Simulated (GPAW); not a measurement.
Crystal: Sn.

```xyz
1
Lattice="-1.8947 1.8947 1.8947 1.8947 -1.8947 1.8947 1.8947 1.8947 -1.8947" Properties=species:S:1:pos:R:3 pbc="T T T"
Sn    0.0000    0.0000    0.0000
```

This isn't the form of Sn at room conditions, which is tetragonal (white tin).

| Property | Result |
| --- | --- |
| Program | GPAW 26.7.0 |
| Task | relaxation of cell and atoms |
| Functional | PBEsol |
| Potentials or basis | PAW data sets generated in the run's folder for this functional |
| Cutoff | 600 eV |
| Basis | pw |
| k mesh | 10 × 10 × 10 |
| Occupations | fermi-dirac, width 0.05 eV |
| Spin | no spin polarisation |

At the start: pressure -2.4 GPa; volume 27.20 Å³/atom.

**Question.** How do energy, volume and symmetry change on relaxing?

**Answer.** Over 4 steps the energy falls by 11.0 meV/atom and the volume is 25.85 Å³/atom (-5.0 %); space group Im-3m (No. 229, to 0.05 Å).

The path:
```csv
step,energy change (eV),largest force (eV/Å),pressure (GPa),volume (Å³)
1,0.0000,0.0000,-2.41,27.20
2,-0.0061,0.0000,-1.66,26.73
3,-0.0110,0.0000,0.16,25.77
4,-0.0110,0.0000,-0.01,25.85
```

Final structure:
```cif
data_structure
_symmetry_space_group_name_H-M 'P 1'
_symmetry_Int_Tables_number 1
_cell_length_a 3.2263
_cell_length_b 3.2263
_cell_length_c 3.2263
_cell_angle_alpha 109.471
_cell_angle_beta 109.471
_cell_angle_gamma 109.471
_cell_volume 25.85
loop_
_atom_site_label
_atom_site_type_symbol
_atom_site_fract_x
_atom_site_fract_y
_atom_site_fract_z
_atom_site_occupancy
Sn1 Sn 0.00000 0.00000 0.00000 1
```

Caveat: the real-space grid changes only in steps as the cell moves.

Timing: the PBEsol cell relaxation behind this took 29 s of wall time on one thread of Arm Neoverse V2. The host was shared with other jobs, which can slow a run.
